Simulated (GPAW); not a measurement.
## Sb: relaxation of cell and atoms with PBEsol+D4

Crystal: Sb.

```
CELL_PARAMETERS angstrom
2.15420 1.24373 3.75800
-2.15420 1.24373 3.75800
0.00000 -2.48746 3.75800
ATOMIC_POSITIONS crystal
Sb 0.76651 0.76651 0.76651
Sb 0.23349 0.23349 0.23349
```

```
Program             : GPAW 26.7.0
Task                : relaxation of cell and atoms
Functional          : PBEsol
Dispersion          : D4
Potentials or basis : PAW data sets generated in the run's folder for this functional
Cutoff              : 600 eV
Basis               : pw
k mesh              : 6 × 6 × 6
Occupations         : fermi-dirac, width 0.05 eV
Spin                : no spin polarisation
Maxiter             : 150
Optimizer           : BFGS
Fmax                : 0.02 eV/Å
Max steps           : 60
Convergence         : density=1e-05 forces=0.0001
```

- Relaxed volume: 28.96 Å³/atom
- Relaxed cell: a = 4.410 Å, b = 4.410 Å, c = 4.410 Å, α = 58.04°, β = 58.04°, γ = 58.04°
- Space group after relaxing (to 0.05 Å): R-3m (No. 166)
- Energy gained by relaxing: 7.4 meV/atom
- Ionic steps: 10
- Pressure after relaxing: 0.0 GPa
- Largest force after relaxing: 0.006 eV/Å
- Band gap on the k mesh: none (metal or under the smearing width)
- Dispersion energy per atom: -0.304 eV

Forces in eV/Å, atoms in the order of the input:
```
Sb   0.000  0.000  0.006
Sb   0.000  0.000 -0.006
```

Step by step:
```tsv
step	energy change (eV)	largest force (eV/Å)	pressure (GPa)	volume (Å³)
1	0.0000	0.0034	-1.69	60.41
2	-0.0038	0.0330	-1.32	60.00
3	-0.0100	0.1501	0.05	58.52
4	-0.0107	0.1377	0.09	58.41
5	-0.0140	0.0031	0.13	57.80
6	-0.0141	0.0145	0.03	57.87
7	-0.0142	0.0244	-0.07	57.94
8	-0.0145	0.0288	-0.14	57.98
9	-0.0147	0.0199	-0.12	57.97
10	-0.0148	0.0064	-0.05	57.91
```

Final structure:
```
Sb
1.0
     2.13932    1.23514    3.65275
    -2.13932    1.23514    3.65275
     0.00000   -2.47027    3.65275
Sb
2
Direct
  0.76436 0.76436 0.76436
  0.23564 0.23564 0.23564
```

Levels at points of the mesh, in eV from the Fermi level:
| k point | band 13 | band 14 | band 15 | band 16 | band 17 | band 18 |
| --- | --- | --- | --- | --- | --- | --- |
| (0.00, 0.00, 0.00) | -2.10 | -1.93 | -1.93 | 2.28 | 2.81 | 2.81 |
| (0.50, 0.00, 0.00) | -1.89 | -1.72 | -0.39 | -0.22 | 0.15 | 0.22 |
| (0.50, 0.50, 0.00) | -5.79 | -3.96 | -3.90 | 1.42 | 5.15 | 5.56 |
| (0.50, 0.50, 0.50) | -1.36 | -1.36 | -0.49 | -0.12 | -0.12 | 0.94 |

Wall time 9 min on 1 thread of Intel(R) Xeon(R) Processor @ 2.50GHz (Skylake/Cascade Lake), with other jobs on the host, peak memory 0.36 GiB.

Caveat: the real-space grid changes only in steps as the cell moves; pairwise dispersion overbinds metals, which lowers pressure and volume. Spin-orbit coupling is left out, which matters for the levels of Sb.
